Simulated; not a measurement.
**TaSeS: straining the crystal, biaxial strain in the a-b plane**

One table from this session's results is given with a row withheld; the runs are named, their logs left out.

Method: DFT PBEsol, scalar-relativistic, plane waves, PAW.

2 further runs of the same task are left out: 2 set aside as unsound or not needed.

**The system as given**

It takes space group P3m1 (No. 156, trigonal). Conventional cell: a = 3.375 Å, b = 3.375 Å, c = 6.097 Å, α = 90.00°, β = 90.00°, γ = 120.00°. Around Ta (site symmetry 3m) lie 3 S at 2.46 Å and 3 Se at 2.58 Å. Around Se (site symmetry 3m) lie 3 Ta at 2.58 Å. S (site symmetry 3m) is surrounded by 3 Ta at 2.46 Å.

As a file:

```
Ta Se S
1.0
     3.37503    0.00000    0.00000
    -1.68751    2.92286    0.00000
     0.00000    0.00000    6.09740
Ta Se S
1 1 1
Direct
  0.00000 0.00000 0.01067
  0.66667 0.33333 0.73250
  0.33333 0.66667 0.25684
```

It goes back to an entry of the Materials Project, which need not be the stable form.

It is the result of an earlier relaxation at this level (volume 20.05 Å³/atom; gap on the mesh: none (metal)).

The unstrained cell was computed beforehand with the same settings: E(σ→0) = -16118.4621 eV for 3 atoms, gap none (metal).

The first run:

Contents of input.yaml:

```yaml
crystal:
  lattice:
    - [3.3412755683, 0.0, 0.0]
    - [-1.6706377842, 2.8936295232, 0.0]
    - [0.0, 0.0, 6.1339863758]
  atoms:
    - { symbol: Ta, position: [0.0, 0.0, 0.010667089] }
    - { symbol: Se, position: [0.6666666667, 0.3333333333, 0.7324976624] }
    - { symbol: S, position: [0.3333333333, 0.6666666667, 0.2568352486] }
basis:
  ecutwfc: 420
kpoints:
  mp_grid: { grid: [15, 15, 8] }
hamiltonian:
  xc: pbesol
scf:
  occupations: { method: gaussian, width: 0.1 }
output:
  forces: true
  stress: true
  eigenvalues: true
relax:
  adjacent_minimum: "off"
  f_tol: 0.008
  max_steps: 40
  cell: { stress_tol: 0.05, fix: [a, b, gamma] }
```

Steps of the session up to this table: The cell strained by -1.0 %; At +1.0 %; The cell strained by -2.0 %; At +2.0 %.

One table of the session follows, with a row left open; its other results are not shown here.

Lengths are those of the vectors of the cell that was run; stresses in GPa:

```
strain (%)  ΔE (meV/atom)  a (Å)  b (Å)  c (Å)
      -2.0            9.6  3.308  3.308  6.158
      -1.0            2.4  3.341  3.341  6.123
      +0.0            0.0  3.375  3.375  6.097
      +1.0              ?      ?      ?      ?
      +2.0            9.1  3.443  3.443  6.043
```

**Question.** Estimate the row for strain (%) = +1.0.

Worked estimate for «ΔE (meV/atom)». A straight line through the neighbours (0.0, 0.0) and (2.0, 9.1) gives 0.0 + (9.1 − 0.0) × (1.0 − 0.0) / (2.0 − 0.0) = 4.5; a parabola fitted to 3 rows on both sides gives 2.2.

As computed: ΔE (meV/atom): 2.4; a (Å): 3.409; b (Å): 3.409; c (Å): 6.071. In «ΔE (meV/atom)» the line misses by +2.1 and the parabola by -0.2.

ΔE is over the unstrained cell. Stress in GPa, positive in compression, on the Cartesian axes of the input. 

Limits of these values: The final runs have no spin polarisation, so no magnetic state was tried and one may lie lower. Layers here are held mostly by dispersion, which this level lacks, so their spacing and the stiffness across them are unreliable there.

Wall times with 3 atoms in the input: PBEsol single point, 25 s; PBEsol cell relaxation (5 runs), 3 to 5.1 min each. They ran on one thread of Intel Xeon at 2.5 GHz (Skylake/Cascade Lake), where recorded. Launch command of the longest: `dft run input.yaml --threads 1 --pin off --max-ram 2560MiB --backend cpu --events-out ev --progress --plain --runs-dir out`. The times give a sense of scale, and aren't a controlled comparison. Some hosts were shared, so the times are rough. The program was a development build.
